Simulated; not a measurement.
Runs of the program on PtSe2 (Sudovikovite). The structure is trigonal, space group P-3m1 (No. 164). The conventional cell has a = 3.724 Å, b = 3.724 Å, c = 5.062 Å, α = 90.00°, β = 90.00°, γ = 120.00°. Around Pt (site symmetry -3m) lie 6 Se at 2.49 Å. Se (site symmetry 3m) is surrounded by 3 Pt at 2.49 Å.

```csv
task,level,potentials or basis,U,cell,k mesh,cutoff (eV),atoms under strain,hubbard projectors,double counting,gap on the mesh (eV),pressure (GPa),relaxed volume (Å³/atom)
elastic constants,r2SCAN,built-in PAW,-,as given,7 × 7 × 5,500,relaxed,-,-,none,3.0,-
relaxation of cell and atoms,BLYP,built-in PAW,-,relaxed,8 × 8 × 5,420,-,-,-,1.29,0.0,(b)
phonons,LDA,built-in PAW,-,as given,7 × 7 × 5,420,-,-,-,none,-,-
relaxation of cell and atoms,SVWN5,built-in PAW,-,relaxed,8 × 8 × 5,420,-,-,-,-,0.0,(a)
relaxation of cell and atoms,PBEsol+U,built-in PAW,Pt d U = 8 eV,relaxed,8 × 8 × 5,420,-,ortho-atomic (the default),fll (the default),-,0.0,19.33
```

Alike in all rows: no spin polarisation; smearing fermi-dirac 0.05 eV.

Problem. Fill in the values left out.

Solution. (a) 19.20; (b) 38.49.

Caveats: the PAW data sets come from PBE, with cores solved anew for the run's functional, which leaves a small shift of forces and pressure; the plane-wave basis is chosen anew once the cell has moved, so the energies of steps on either side of that aren't comparable (some runs); the cell is more than 3 GPa from zero pressure, which shifts response properties (some runs); elastic constants of metals need much finer meshes, so these are rough (some runs); the volume moved by over 15 % (some runs); odd divisions of the mesh miss points on the zone boundary, where band edges often lie, so the gap on the mesh can be too wide (some runs); spin-orbit coupling is left out, which moves the levels of the heavy elements (some runs).

A k mesh can miss the band edges, and the runs leave out spin-orbit coupling on Pt, Se.

A gap of «none» marks a metal or a gap under the smearing width.

Runs at the PBE level aren't shown here.

Wall-clock times: SVWN5 cell relaxation (3 atoms), 3.8 s; PBEsol+U cell relaxation (3 atoms), 5.7 s; LDA phonon run, 9.8 s; BLYP cell relaxation (3 atoms), 28 s; r2SCAN elastic-constant run (3 atoms), 43 s. They ran on 2 threads of AMD EPYC 9R45 (Zen 5). Launch command: `dft run input.yaml --threads 2 --pin off --max-ram 5120MiB --backend cpu --events-out ev --progress --plain --runs-dir out`. The times give a sense of scale, and aren't a controlled comparison. The hosts were shared, so the times are rough. The program was a development build.
